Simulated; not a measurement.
# Y$_{2}$C: stiffness from a series of strains

```
CELL_PARAMETERS angstrom
1.81242 1.04640 5.98800
-1.81242 1.04640 5.98800
0.00000 -2.09280 5.98800
ATOMIC_POSITIONS crystal
Y 0.25793 0.25793 0.25793
Y 0.74207 0.74207 0.74207
C 0.00000 0.00000 0.00000
```

Atoms are numbered in the order listed.

The geometry is COD entry 1531888, unchecked; take it as a test cell.

Level of theory: DFT, PBEsol, all-electron LAPW, scalar-relativistic.

The runs use a Γ-centred 11×11×11 k mesh, Fermi–Dirac smearing of 0.05 eV, basis error target 1 meV/atom, no spin polarisation.

The strain is applied along the Cartesian axes of the cell as listed (γ is the engineering shear, twice εxy = εyz = εzx). Fractional coordinates are held (clamped ions).

σ is the change of stress from the unstrained cell, whose pressure is -2.85 GPa (positive in compression); in σ tension is positive, so slopes are stress–strain coefficients at that pressure. In a metal the k mesh adds noise.

Only quantities that a quadratic follows smoothly over the whole series are listed; rougher ones are left out.

```tsv
γ	σxy (GPa)	σyz (GPa)
-0.0200	-1.05	-0.96
-0.0100	-0.51	-0.47
0.0000	0.00	0.00
0.0200	0.96	0.91
```

Fit the series and read off the stiffness at zero strain.

Least-squares fits y = p0 + p1 x + p2 x² to the rows give σxy (GPa): p1 = 50.2, p2 = -120; σyz (GPa): p1 = 46.7, p2 = -66.

One run, at γ = 0.0100, is withheld. Predict its row.

The fits give 0.49, 0.46; the run gave 0.49, 0.46.

Timing: 5 timed runs behind this (inputs of 3 atoms) took 92 s to 2.5 min of wall time each (median 2.5 min), on one thread of Arm Neoverse V2 or Intel Xeon 6975P-C (Granite Rapids). Launch command: `dft run input.yaml --threads 1 --pin off --max-ram 4096MiB --backend cpu --events-out ev --progress --plain --runs-dir out`. The hosts were shared, so the times are rough. The program was a development build.
